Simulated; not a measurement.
SnS, 2 atoms in the cell. Symmetry: F-43m, No. 216, cubic system. The conventional cell has a = 6.530 Å, b = 6.530 Å, c = 6.530 Å, α = 90.00°, β = 90.00°, γ = 90.00°. Around Sn (site symmetry -43m) lie 4 S at 2.83 Å. Around S (site symmetry -43m) lie 4 Sn at 2.83 Å. Measurements of this composition are mostly on another form, of space group No. 62.

| Quantity | Value |
| --- | --- |
| Program | unnamed code |
| Task | phonons |
| Functional | PBE |
| Potentials or basis | all-electron LAPW, scalar-relativistic |
| Cutoff | 204 eV (chosen from the basis error) |
| Basis error allowed | 0.001 eV/atom |
| k mesh | 7 × 7 × 7 |
| Occupations | fermi-dirac, width 0.05 eV |
| Spin | no spin polarisation |

Potentials or basis: all-electron LAPW, scalar-relativistic.

Run with:

```console
$ dft run input.yaml --threads 1 --pin off --max-ram 3072MiB --backend cpu --events-out ev --progress --plain --runs-dir out
```

Hardware: 1 thread of AMD EPYC 7R43 64-Core Processor (Zen 3) (shared host).

Q: Estimate the wall time of this run.

A: Wall time 35 s on 1 thread of AMD EPYC 7R43 64-Core Processor (Zen 3), on a shared host, peak memory 0.38 GiB. Counts: scf iterations 21, plane waves 459, k points 20, bands 22.
